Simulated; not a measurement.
Runs of the program on RbBr. Symmetry: Pm-3m, No. 221, cubic system. The conventional cell has a = 4.126 Å, b = 4.126 Å, c = 4.126 Å, α = 90.00°, β = 90.00°, γ = 90.00°. Around Rb (site symmetry m-3m) lie 8 Br at 3.57 Å. Br (site symmetry m-3m) is surrounded by 8 Rb at 3.57 Å. The cell comes from a database or a generator and needn't be the stable form of this composition.

```tsv
level	cutoff (eV)	gap on the mesh (eV)	pressure (GPa)	relaxed volume (Å³/atom)
revPBE	420	3.94	0.0	(a)
RPBE	420	3.93	0.0	41.23
r2SCAN	500	(c)	0.0	35.12
BLYP	420	3.74	0.0	39.62
PBEsol	420	(b)	0.0	33.71
```

Alike in all rows: task relaxation of cell and atoms; potentials or basis built-in PAW; no spin polarisation; cell relaxed; k mesh 7 × 7 × 7; smearing fermi-dirac 0.05 eV.

Q: Fill in the values left out.

A: (a) 40.51; (b) 4.07; (c) 4.85.

Caveats: odd divisions of the mesh miss points on the zone boundary, where band edges often lie, so the gap on the mesh can be too wide; the plane-wave basis is chosen anew once the cell has moved, so the energies of steps on either side of that aren't comparable; the PAW data sets come from PBE, with cores solved anew for the run's functional, which leaves a small shift of forces and pressure; the volume moved by over 15 % (some runs).

A k mesh can miss the band edges, and the runs leave out spin-orbit coupling on Br, Rb.

Runs at the PBE level aren't shown here.

Wall times with 2 atoms in the input: PBEsol cell relaxation, 2.4 s; r2SCAN cell relaxation, 3.1 s; BLYP cell relaxation, 3.1 s; revPBE cell relaxation, 3.1 s; RPBE cell relaxation, 3.4 s. They ran on 2 threads of Arm Neoverse V2. This isn't a like-for-like benchmark. The hosts were shared, and the program was a development build.
